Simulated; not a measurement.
The system is Si.

```
CELL_PARAMETERS angstrom
3.83132 0.00000 0.00000
-1.91566 3.31802 0.00000
0.00000 0.00000 6.33262
ATOMIC_POSITIONS crystal
Si 0.66667 0.33333 0.93699
Si 0.33333 0.66667 0.43699
Si 0.66667 0.33333 0.56301
Si 0.33333 0.66667 0.06301
```

This isn't the form of Si at room conditions, which is diamond.

- Program: an electronic-structure code
- Task: relaxation of cell and atoms
- Functional: revPBE
- Dispersion: D3(BJ)
- Potentials or basis: built-in PAW
- Cutoff: 420 eV (not typed: the program's choice for these potentials)
- k mesh: 8 × 8 × 4
- Occupations: fermi-dirac, width 0.05 eV
- Spin: no spin polarisation

At the start: volume 20.13 Å³/atom.

How do energy, volume and symmetry change on relaxing?

It ends after 5 steps and the volume is 19.61 Å³/atom (-2.5 %); space group P6_3/mmc (No. 194, to 0.05 Å).

Step by step:
| step | energy change (eV) | largest force (eV/Å) | volume (Å³) |
| --- | --- | --- | --- |
| 1 | 0.0000 | 0.0029 | 80.50 |
| 2 | -0.0140 | 0.0054 | 78.98 |
| 3 | -0.0151 | 0.0029 | 78.42 |
| 4 | -0.0151 | 0.0011 | 78.45 |
| 5 | -0.0149 | 0.0011 | 78.45 |

Final structure:
```
Si
1.0
     3.79695    0.00000    0.00000
    -1.89847    3.28825    0.00000
     0.00000    0.00000    6.28372
Si
4
Cartesian
  1.8985 1.0961 5.8867
  0.0000 2.1922 2.7448
  1.8985 1.0961 3.5389
  0.0000 2.1922 0.3970
```

Caveat: the plane-wave basis is chosen anew once the cell has moved, so the energies of steps on either side of that aren't comparable; the PAW data sets come from PBE, with cores solved anew for the run's functional, which leaves a small shift of forces and pressure.

Timing: a run of the revPBE+D3(BJ) cell relaxation behind this (4 atoms in its input) needed 6.6 s on one thread of Intel Xeon at 2.3 GHz, with a peak memory of 0.36 GiB. Launch command: `dft run input.yaml --threads 1 --pin off --max-ram 3584MiB --backend cpu --events-out ev --progress --plain --runs-dir out`. The host was shared, so the time is rough. The program was a development build.
